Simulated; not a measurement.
A run of the program is set up as follows.

Contents of input.yaml:

```yaml
crystal:
  lattice:
    - [0.0, 3.08, 3.08]
    - [3.08, 0.0, 3.08]
    - [3.08, 3.08, 0.0]
  atoms:
    - { symbol: Te, position: [0.5, 0.5, 0.5] }
    - { symbol: In, position: [0.0, 0.0, 0.0] }
hamiltonian:
  xc: blyp
  pseudopotentials: { kind: paw }
  dispersion: d4
kpoints:
  mp_grid: { grid: [8, 8, 8] }
scf:
  occupations: { method: fermi_dirac, width: 0.05 }
output:
  forces: true
  stress: true
relax:
  f_tol: 0.01
  max_steps: 40
  cell: { stress_tol: 0.05 }
```

Potentials or basis: built-in PAW.

The run is started by

```console
$ dft run input.yaml --threads 2 --pin off --max-ram 5632MiB --backend cpu --events-out ev --progress --plain --runs-dir out
```

Question: Estimate the space group after relaxing (to 0.05 Å).

Answer: Fm-3m (No. 225).

Question: What does it give for the relaxed cell?

Answer: a = 4.435 Å, b = 4.435 Å, c = 4.435 Å, α = 60.00°, β = 60.00°, γ = 60.00°.

Final structure:
```
Te In
1.0
     0.00000    3.13619    3.13619
     3.13619    0.00000    3.13619
     3.13619    3.13619    0.00000
Te In
1 1
Direct
  0.50000 0.50000 0.50000
  0.00000 0.00000 0.00000
```

 Spin-orbit coupling is left out, which matters for the levels of Te.

Cost: the BLYP+D4 cell relaxation behind this (2 atoms in its input) took 4.7 s of wall time on 2 threads of Arm Neoverse V1, with a peak memory of 0.36 GiB. The host was shared, and the program was a development build.
